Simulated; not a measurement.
## SrBiBrO2, a database entry at a rescaled volume

```xyz
10
Lattice="5.7630 0.0000 0.0000 2.8815 -6.4072 0.0000 0.0000 0.0000 -5.6415" Properties=species:S:1:pos:R:3 pbc="T T T"
Bi    2.8815   -5.3871   -4.2311
Bi    5.7630   -1.0200   -1.4104
O     1.4235    0.0000    0.0000
O     4.3395    0.0000   -2.8207
O     4.3395    0.0000    0.0000
O     1.4235    0.0000   -2.8207
Br    5.7630   -3.2600   -4.2311
Br    2.8815   -3.1472   -1.4104
Sr    2.8815   -1.3545   -4.2311
Sr    5.7630   -5.0527   -1.4104
```

Method: PBE, no spin polarisation; PAW, plane waves to 420 eV, 5×5×5 Γ-centred mesh, fermi-dirac occupations (width 0.1 eV), atoms fixed.

(1) What does the stress say?

(2) Describe some of the short contacts.

(3) Which element gives electrons and which takes them?

(4) Is there a gap, and of what kind?

(5) What is the character of the valence top and the conduction bottom?

Origin: a database entry at a rescaled volume. Caveats: no spin-orbit coupling, which can shift this gap by tenths of an eV.

## Answers

(1) The pressure is 1.8 GPa (compression positive), so with the atoms held at these fractions the cell would first expand; the forces are large, so a full relaxation may end otherwise. The principal stresses 0.7, 1.9, 2.8 GPa differ, so its shape would change too.

(2) Bi–O at 2.25 Å: least valence density 0.55 e/Å³ and ELF 0.27 there. O–Sr at 2.44 Å: least valence density 0.29 e/Å³ and ELF 0.12 there, a closed-shell (ionic or weak) contact. Br–Sr at 3.34 Å: least valence density 0.09 e/Å³ and ELF 0.06 there, a closed-shell (ionic or weak) contact. These are pseudo-fields; inside the PAW spheres they differ from the all-electron ones.

(3) Bader charges in e: Sr +1.57, Bi +1.68, Br -0.78, O -1.24. In the mean Bi gives up most and O takes most.

(4) The gap is 3.11 eV, indirect (the least direct gap found is 3.40 eV).

(5) Within 0.7 eV of the edges, the states project mainly on O p (76 %) below the gap and on Bi p (50 %) and O p (16 %) above it.

Timing: the run behind this (10 atoms in its input) took 86 s of wall time on one thread (processor not recorded). The program was a development build.
